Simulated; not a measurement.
**NiBi (Cmcm) under several functionals**

Plane-wave DFT with scalar-relativistic PAW potentials. The same structure was relaxed (cell and atoms, symmetry kept) in separate runs at each level. No spin polarisation.

How do the levels PBE, PBEsol, r2SCAN compare?

```tsv
level	cutoff (eV)	k mesh	V (Å³/atom)	a (Å)	b (Å)	c (Å)	B0 (GPa)
PBEsol	420	12×12×10	18.253	3.688	9.950	3.979	103
r2SCAN	500	12×12×10	18.670	3.722	10.011	4.008	–
PBE	420	12×12×10	19.259	3.752	10.139	4.050	87
```

The usual order of volumes, PBEsol < PBE, holds here (18.253, 19.259 Å³/atom). As a rule PBEsol, built on the gradient expansion of slowly varying densities, lies between LDA and PBE; PBE's stronger gradient term for exchange weakens bonds. r2SCAN lies 3.1 % under PBE in volume. B0 goes from 103.0 to 86.9 GPa as the volume grows by 5.5 %; on one curve with B' = 5.5 the volume alone, B ∝ V^(−B'), would give 76.5 GPa, and the rest of the difference is the functional's own stiffness.

Spin–orbit coupling is left out, which can shift energies with elements as heavy as these.

Cost: 15 runs of about 66 core-minutes in all, on Arm Neoverse V1, Arm Neoverse V2 (shared hosts).